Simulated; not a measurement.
K2Cr2AsHO10, one structure, two calculations

Cell: a computed structure from the Materials Project (it need not be an observed phase), atoms as given.

Space group P3_2 (No. 145); a = 7.8441, c = 14.7455 Å, γ = 120.00°.

| site | Wyckoff | site symmetry | x | y | z |
| --- | --- | --- | --- | --- | --- |
| K1 | 3a | 1 | 0.3540 | 0.2334 | 0.6800 |
| K4 | 3a | 1 | 0.7299 | 0.0574 | 0.8522 |
| Cr7 | 3a | 1 | 0.9132 | 0.6640 | 0.7638 |
| Cr10 | 3a | 1 | 0.3282 | 0.2380 | 0.9404 |
| H | 3a | 1 | 0.2967 | 0.6323 | 0.6439 |
| As | 3a | 1 | 0.2293 | 0.5422 | 0.8355 |
| O19 | 3a | 1 | 0.7474 | 0.5235 | 0.6900 |
| O22 | 3a | 1 | 0.8236 | 0.7575 | 0.8351 |
| O25 | 3a | 1 | 0.1008 | 0.8355 | 0.7103 |
| O28 | 3a | 1 | 0.9937 | 0.5164 | 0.8314 |
| O31 | 3a | 1 | 0.3423 | 0.5804 | 0.7358 |
| O34 | 3a | 1 | 0.3799 | 0.7301 | 0.9097 |
| O37 | 3a | 1 | 0.1660 | 0.3116 | 0.8814 |
| O40 | 3a | 1 | 0.1892 | 0.0410 | 0.9992 |
| O43 | 3a | 1 | 0.4564 | 0.1987 | 0.8650 |
| O46 | 3a | 1 | 0.4729 | 0.4146 | 0.0085 |

One atom of each set is listed.

First run. Computed with an electronic-structure code: DFT, PBE, plane waves and PAW, scalar-relativistic, 420 eV cutoff, Γ-centred 4×4×2 k-points, Fermi–Dirac smearing 0.02 eV.

| site | V_zz (10²¹ V/m²) | η |
| --- | --- | --- |
| K1 | 1.67 | 0.28 |
| K4 | -0.58 | 0.76 |
| Cr7 | 5.55 | 0.20 |
| Cr10 | 5.64 | 0.21 |
| H | 1.94 | 0.20 |
| As | -9.22 | 0.09 |
| O19 | -5.02 | 0.72 |
| O22 | -4.94 | 0.79 |
| O25 | -5.50 | 0.93 |
| O31 | 15.65 | 0.20 |
| O37 | 12.64 | 0.49 |
| O40 | -4.97 | 0.85 |
| O43 | -4.96 | 0.70 |
| O46 | -5.47 | 0.82 |

Second run. The same atoms and settings, except that the functional is r2SCAN and the cutoff is 500 eV.

Problem. What does the second run give?

Solution. 

| site | V_zz | η | change of V_zz |
| --- | --- | --- | --- |
| K1 | 1.77 | 0.30 | +0.10 |
| K4 | -0.61 | 0.70 | -0.03 |
| Cr7 | 4.91 | 0.23 | -0.64 |
| Cr10 | 4.98 | 0.24 | -0.66 |
| H | 1.83 | 0.22 | -0.11 |
| As | -9.90 | 0.11 | -0.68 |
| O19 | -5.46 | 0.66 | -0.44 |
| O22 | -5.30 | 0.73 | -0.36 |
| O25 | -5.90 | 0.82 | -0.40 |
| O31 | 15.96 | 0.20 | +0.31 |
| O37 | 12.89 | 0.49 | +0.25 |
| O40 | -5.37 | 0.77 | -0.40 |
| O43 | -5.32 | 0.63 | -0.36 |
| O46 | -5.90 | 0.73 | -0.43 |

The largest change of V_zz is on As, from -9.22 to -9.90. In per cent, |V_zz| changes by +6 on K, -12 on Cr, -6 on H, +7 on As, +2 to +9 on O (all sites that start above 0.5). The table leaves out 2 of the 16 sites, with |V_zz| up to 13.91; their tensors move by 0.32 at most along any direction. The statements above cover all sites.

For the first run: The largest force is 0.8 eV/Å, so the atoms aren't at the calculated equilibrium and relaxing them would move these values.
For the second run: At this cell the r2SCAN pressure is -5 GPa, so with r2SCAN the cell would shrink if it were relaxed. The entry's cell may itself be off. The largest force is 1.4 eV/Å, so the atoms aren't at the calculated equilibrium and relaxing them would move these values.

Of two timed runs behind this (inputs of 48 atoms), the shorter took 4.5 min of wall time and the longer 9.1 min, on one thread of Arm Neoverse V2. Launch command: `dft run input.yaml --threads 1 --pin off --max-ram 3072MiB --backend cpu --events-out ev --progress --plain --runs-dir out`. The hosts were shared, so the times are rough. The program was a development build.
